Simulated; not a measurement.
## CrBr2 under changes of volume

One of the cells (29.557 Å³/atom); the others are scaled copies at fixed shape and fractional positions:

```
Br Cr
1.0
     3.74467   -1.83106    0.00000
     3.74467    1.83106    0.00000
    -0.72685    0.00000    6.46595
Br Cr
2 1
Direct
  0.35423 0.35423 0.76677
  0.64577 0.64577 0.23323
  0.00000 0.00000 0.00000
```

The cell is a database's computed one.

```yaml
Program: an electronic-structure code
Functional: LDA
Potentials_or_basis: built-in PAW
Cutoff: "420 eV (not typed: the program's choice for these potentials)"
k_mesh: 8 × 8 × 4
Occupations: fermi-dirac, width 0.05 eV
Spin: collinear spin, ferromagnetic start
Starting_moments: "[0.0, 0.0, 3.0] μB"
```

| volume (Å³/atom) | energy over the lowest point (meV/atom) | pressure (GPa) | largest force (eV/Å) |
| --- | --- | --- | --- |
| 27.783 | 0.00 | -2.1 | 0.170 |
| 28.374 | ? | ? | ? |
| 28.966 | 21.18 | -3.6 | 0.452 |
| 29.557 | 35.53 | -4.2 | 0.579 |
| 30.148 | 51.98 | -4.7 | 0.695 |
| 30.739 | 70.30 | -5.2 | 0.803 |
| 31.330 | 90.23 | -5.6 | 0.902 |

Task: What does the run at 28.374 Å³/atom give?

Result: Energy over the lowest point 9.23 meV/atom; pressure -2.9 GPa; largest force 0.315 eV/Å.

Worked out: A Birch-Murnaghan fit of order 3 (a polynomial in V^(-2/3)) to the other rows has no minimum within the range. It gives 9.21 meV/atom at 28.374 Å³/atom, against the run's 9.23, and -dE/dV = -2.9 GPa, against -2.9.

Energies are extrapolated to zero smearing.

Caveats: the PAW data sets come from PBE, with cores solved anew for the run's functional, which leaves a small shift of forces and pressure.

Cost: 7 timed runs behind this (LDA single point; inputs of 3 atoms) needed 8 to 14 s of wall time each (median 12 s), on 2 threads of AMD EPYC 7R43 (Zen 3). Launch command: `dft run input.yaml --threads 2 --pin off --max-ram 5632MiB --backend cpu --events-out ev --progress --plain --runs-dir out`. The hosts were shared, so the times are rough. The program was a development build.
